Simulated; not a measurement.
Geometry optimisation: input, command and trajectory.

```yaml
crystal:
  lattice:
    - [6.3616090156, 0.0, 0.0]
    - [0.0, 3.48040306, 0.0]
    - [-0.0857412231, 0.0, 36.1758904685]
  atoms:
    - { symbol: Te, position: [0.07915213, 0.75, 0.44347268] }
    - { symbol: Te, position: [0.92084787, 0.25, 0.55652732] }
    - { symbol: Te, position: [0.5707489, 0.25, 0.45929642] }
    - { symbol: Te, position: [0.4292511, 0.75, 0.54070358] }
    - { symbol: Mo, position: [0.81865244, 0.75, 0.50253463] }
    - { symbol: Mo, position: [0.18134756, 0.25, 0.49746537] }
basis:
  ecutwfc: 420
kpoints:
  mp_grid: { grid: [6, 10, 1] }
hamiltonian:
  xc: lda
scf:
  occupations: { method: gaussian, width: 0.1 }
output:
  forces: true
  stress: true
  eigenvalues: true
  write_density: true
  write_potential: true
  elf: true
  volumetric_format: npy
relax:
  adjacent_minimum: "off"
  f_tol: 0.005
  max_steps: 80
  cell: { stress_tol: 0.05 }
```

```bash
dft run input.yaml --threads 1 --pin off --max-ram 2560MiB --backend cpu --events-out ev --progress --plain --runs-dir out
```

Computed with DFT LDA, scalar-relativistic, plane waves, PAW.

Of 9 frames 9 are shown, positions in Å and forces in eV/Å; the SCF threshold varies from step to step. Steps run on the plane waves of an earlier cell, with a Pulay correction in the pressure. The basis is chosen afresh for the last frame, the zero of the energies, and at times for earlier ones too; energy and pressure step there, also at an unchanged geometry. The mark taken_back stands on steps that the optimiser undid.

```xyz
6
Lattice="6.3616 0.0000 0.0000 0.0000 3.4804 0.0000 -0.0857 0.0000 36.1759" Properties=species:S:1:pos:R:3:forces:R:3 pbc="T T T" step=1 free_energy_over_end_meV_per_atom=22.63 pressure_GPa=-0.89
Te    0.4655    2.6103   16.0430   -0.0066    0.0000    0.4791
Te    5.8104    0.8701   20.1329    0.0066    0.0000   -0.4791
Te    3.5915    0.8701   16.6155   -0.0162    0.0000    0.3860
Te    2.6844    2.6103   19.5604    0.0162    0.0000   -0.3860
Mo    5.1649    2.6103   18.1796    0.1193    0.0000    0.0790
Mo    1.1110    0.8701   17.9963   -0.1193    0.0000   -0.0790
6
Lattice="6.1690 0.0000 0.0032 0.0000 3.3624 0.0000 -0.0648 0.0000 36.1551" Properties=species:S:1:pos:R:3:forces:R:3 pbc="T T T" step=2 free_energy_over_end_meV_per_atom=37.95 pressure_GPa=1.28 taken_back
Te    0.4438    2.5218   16.0732    0.0104    0.0000   -1.3548
Te    5.6604    0.8406   20.0851   -0.0104    0.0000    1.3548
Te    3.4836    0.8406   16.7100   -0.0102    0.0000   -0.8953
Te    2.6206    2.5218   19.4483    0.0102    0.0000    0.8953
Mo    5.0607    2.5218   18.1919   -0.9851    0.0000   -0.2415
Mo    1.0434    0.8406   17.9664    0.9851    0.0000    0.2415
6
Lattice="6.2686 0.0000 0.0010 0.0000 3.4227 0.0000 -0.0789 0.0000 36.1491" Properties=species:S:1:pos:R:3:forces:R:3 pbc="T T T" step=3 free_energy_over_end_meV_per_atom=3.11 pressure_GPa=-0.26
Te    0.4561    2.5670   16.0380   -0.0034    0.0000    0.0350
Te    5.7336    0.8557   20.1121    0.0034    0.0000   -0.0350
Te    3.5371    0.8557   16.6097   -0.0185    0.0000    0.1011
Te    2.6526    2.5670   19.5404    0.0185    0.0000   -0.1011
Mo    5.0929    2.5670   18.1692    0.0225    0.0000   -0.0089
Mo    1.0968    0.8557   17.9809   -0.0225    0.0000    0.0089
6
Lattice="6.2179 0.0000 0.0057 0.0000 3.3709 0.0000 -0.0513 0.0000 36.1679" Properties=species:S:1:pos:R:3:forces:R:3 pbc="T T T" step=4 free_energy_over_end_meV_per_atom=0.99 pressure_GPa=-0.04
Te    0.4576    2.5282   16.0177   -0.0119    0.0000    0.1883
Te    5.7090    0.8427   20.1559    0.0119    0.0000   -0.1883
Te    3.5118    0.8427   16.6146    0.0382    0.0000    0.0300
Te    2.6548    2.5282   19.5590   -0.0382    0.0000   -0.0300
Mo    5.0692    2.5282   18.1836   -0.0137    0.0000   -0.0142
Mo    1.0974    0.8427   17.9900    0.0137    0.0000    0.0142
6
Lattice="6.2443 0.0000 0.0053 0.0000 3.3719 0.0000 -0.0542 0.0000 36.1555" Properties=species:S:1:pos:R:3:forces:R:3 pbc="T T T" step=5 free_energy_over_end_meV_per_atom=0.10 pressure_GPa=0.01
Te    0.4616    2.5289   16.0302   -0.0022    0.0000    0.0055
Te    5.7285    0.8430   20.1306    0.0022    0.0000   -0.0055
Te    3.5227    0.8430   16.6133    0.0277    0.0000   -0.0221
Te    2.6674    2.5289   19.5476   -0.0277    0.0000    0.0221
Mo    5.0853    2.5289   18.1712   -0.0350    0.0000    0.0076
Mo    1.1048    0.8430   17.9896    0.0350    0.0000   -0.0076
6
Lattice="6.2799 0.0000 0.0040 0.0000 3.3477 0.0000 -0.0616 0.0000 36.1524" Properties=species:S:1:pos:R:3:forces:R:3 pbc="T T T" step=6 free_energy_over_end_meV_per_atom=-0.06 pressure_GPa=0.00
Te    0.4602    2.5108   16.0295   -0.0348    0.0000    0.0146
Te    5.7581    0.8369   20.1270    0.0348    0.0000   -0.0146
Te    3.5462    0.8369   16.6057   -0.0833    0.0000   -0.0070
Te    2.6721    2.5108   19.5508    0.0833    0.0000    0.0070
Mo    5.1031    2.5108   18.1665    0.0172    0.0000   -0.0536
Mo    1.1151    0.8369   17.9900   -0.0172    0.0000    0.0536
6
Lattice="6.2785 0.0000 0.0075 0.0000 3.3488 0.0000 -0.0418 0.0000 36.1487" Properties=species:S:1:pos:R:3:forces:R:3 pbc="T T T" step=7 free_energy_over_end_meV_per_atom=-0.28 pressure_GPa=0.00
Te    0.4667    2.5116   16.0302   -0.0013    0.0000    0.0002
Te    5.7700    0.8372   20.1260    0.0013    0.0000   -0.0002
Te    3.5439    0.8372   16.6037    0.0102    0.0000    0.0052
Te    2.6928    2.5116   19.5525   -0.0102    0.0000   -0.0052
Mo    5.1117    2.5116   18.1645   -0.0014    0.0000   -0.0101
Mo    1.1251    0.8372   17.9917    0.0014    0.0000    0.0101
6
Lattice="6.2772 0.0000 0.0070 0.0000 3.3497 0.0000 -0.0448 0.0000 36.1379" Properties=species:S:1:pos:R:3:forces:R:3 pbc="T T T" step=8 free_energy_over_end_meV_per_atom=-0.28 pressure_GPa=0.00
Te    0.4655    2.5122   16.0248   -0.0012    0.0000    0.0000
Te    5.7669    0.8374   20.1201    0.0012    0.0000    0.0000
Te    3.5428    0.8374   16.5986    0.0012    0.0000   -0.0001
Te    2.6897    2.5122   19.5463   -0.0012    0.0000    0.0001
Mo    5.1092    2.5122   18.1586    0.0003    0.0000   -0.0026
Mo    1.1232    0.8374   17.9863   -0.0003    0.0000    0.0026
6
Lattice="6.2772 0.0000 0.0070 0.0000 3.3497 0.0000 -0.0448 0.0000 36.1379" Properties=species:S:1:pos:R:3:forces:R:3 pbc="T T T" step=9 free_energy_over_end_meV_per_atom=0.00 pressure_GPa=0.00
Te    0.4655    2.5122   16.0248   -0.0012    0.0000   -0.0001
Te    5.7669    0.8374   20.1201    0.0012    0.0000    0.0001
Te    3.5428    0.8374   16.5986    0.0012    0.0000   -0.0002
Te    2.6897    2.5122   19.5463   -0.0012    0.0000    0.0002
Mo    5.1092    2.5122   18.1586    0.0003    0.0000   -0.0026
Mo    1.1232    0.8374   17.9863   -0.0003    0.0000    0.0026
```

Time: 23 min on 1 thread of Intel(R) Xeon(R) Processor @ 2.50GHz (Skylake/Cascade Lake), with other jobs on the host, peak memory 1.2 GiB.

The cell holds layers, and where no dispersion correction was added their binding is poorly described.